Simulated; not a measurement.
# S2O5F2: checking a database structure before trusting its electric field gradients

The cell is a computed structure from the Materials Project (it need not be an observed phase), taken as it stands.

```cif
data_S2O5F2
_symmetry_space_group_name_H-M 'P-42_1c'
_symmetry_Int_Tables_number 114
_cell_length_a 7.4942
_cell_length_b 7.4942
_cell_length_c 9.2495
_cell_angle_alpha 90.000
_cell_angle_beta 90.000
_cell_angle_gamma 90.000
loop_
_atom_site_label
_atom_site_type_symbol
_atom_site_symmetry_multiplicity
_atom_site_Wyckoff_symbol
_atom_site_fract_x
_atom_site_fract_y
_atom_site_fract_z
S S 8 e 0.5784 0.1739 0.6358
O9 O 8 e 0.5249 0.7908 0.5124
O10 O 8 e 0.3858 0.7046 0.7470
O17 O 4 d 0.5000 0.0000 0.2183
F F 8 e 0.5934 0.2576 0.0846
```

One atom of each set is listed.

Method: Kohn–Sham DFT, PBE, plane waves and PAW, scalar-relativistic, 420 eV cutoff, Γ-centred 3×3×3 k-points, Fermi–Dirac smearing 0.02 eV.

**Question.** Do the atoms and the cell lie near the calculated equilibrium?

**Answer.** Not quite. The largest force is 1.4 eV/Å, on atom 28 (O: 1 S at 1.40 Å), and the pressure is 6.5 GPa. Relaxing the atoms is still advisable, since electric field gradients respond to shifts of a few hundredths of an ångström.

Timing: the run behind this (36 atoms in its input) took 74 s of wall time on one thread of Arm Neoverse V2. Launch command: `dft run input.yaml --threads 1 --pin off --max-ram 2560MiB --backend cpu --events-out ev --progress --plain --runs-dir out`. The host was shared with other jobs. The program was a development build.
